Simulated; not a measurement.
**Competing spin states in KCrF3**

```
CELL_PARAMETERS angstrom
3.98826 -4.28773 0.00000
3.98826 4.28773 0.00000
-3.98187 0.00000 4.25346
ATOMIC_POSITIONS crystal
K 0.25160 0.74840 0.00000
K 0.74840 0.25160 0.00000
Cr 0.00000 0.00000 0.50000
Cr 0.50000 0.50000 0.50000
F 0.79800 0.79800 0.03700
F 0.20200 0.20200 0.96300
F 0.73050 0.26950 0.50000
F 0.26950 0.73050 0.50000
F 0.28000 0.28000 0.55800
F 0.72000 0.72000 0.44200
```

Computed with plane-wave PAW DFT: r2SCAN, 500 eV cutoff, 5×5×5 Γ-centred mesh, fermi-dirac occupations of width 0.050 eV. The atoms are fixed and numbered as listed; spin is collinear, without spin-orbit coupling.

The cycle has several fixed points for this cell. Moments (μB):

```
state   Cr3    Cr4  other atoms together  size of the net moment a cell
    A  3.12   3.11                  0.19                           8.00
    B  0.00   0.00                  0.00                           0.00
    C  3.08  -3.08                  0.00                           0.00
```

Site moments are taken in small spheres that don't touch (radius about 0.4 of the atom's shortest bond), so those of the magnetic atoms read low, and they needn't add up to the net moment. State B was run without spin polarisation.

Rank the states by energy at zero smearing.

State A (parallel moments) is lowest; C (antiparallel, compensated) lies 10.0 meV above it, B (without moments) lies 626 meV above it, all counted an atom of the cell.

Which states have a gap on the mesh, and what pressure does each exert on this cell?

A: gap 0.64 eV, -0.4 GPa; B: no gap, -6.3 GPa; C: gap 1.36 eV, -0.4 GPa (positive in compression). Moments take up room: without them the pressure is lower, so that state wants a smaller cell.

Compare the parallel order A with the antiparallel order C.

Between A and C the moments keep their size (3.12 against 3.08 μB in the mean), so the difference mostly measures the exchange between the flipped sites: the parallel order gains 50 meV for each Cr atom. The nearest flipped pair stands 3.99 Å apart. Flipped pairs are linked through F; the widest Cr–F–Cr angle among the nearer links is 180°, at 4.29 Å between the metal atoms. A nearly straight link favours antiparallel spins by superexchange as a rule of thumb, yet here the parallel order wins, so another mechanism must lead.

What does magnetism gain here?

626 meV an atom of the cell, or 3129 meV for each Cr atom, against state B, which has none. A run without spin would miss this and give wrong energies and forces. That state isn't the paramagnet, which keeps its moments, so this is no ordering energy.

The cell is that of a Crystallography Open Database entry, unchanged.

Caveats: only orders that fit this cell and collinear spins were tried, so the true order may need a larger cell or canted moments; atoms and cell are not relaxed, and each state would relax in its own way; semilocal functionals without U often misplace the states of 3d oxides, halides and chalcogenides; the k mesh is coarse, so differences of a few meV are uncertain where a state is a metal; one start a pattern, so a lower state of the same pattern may exist.
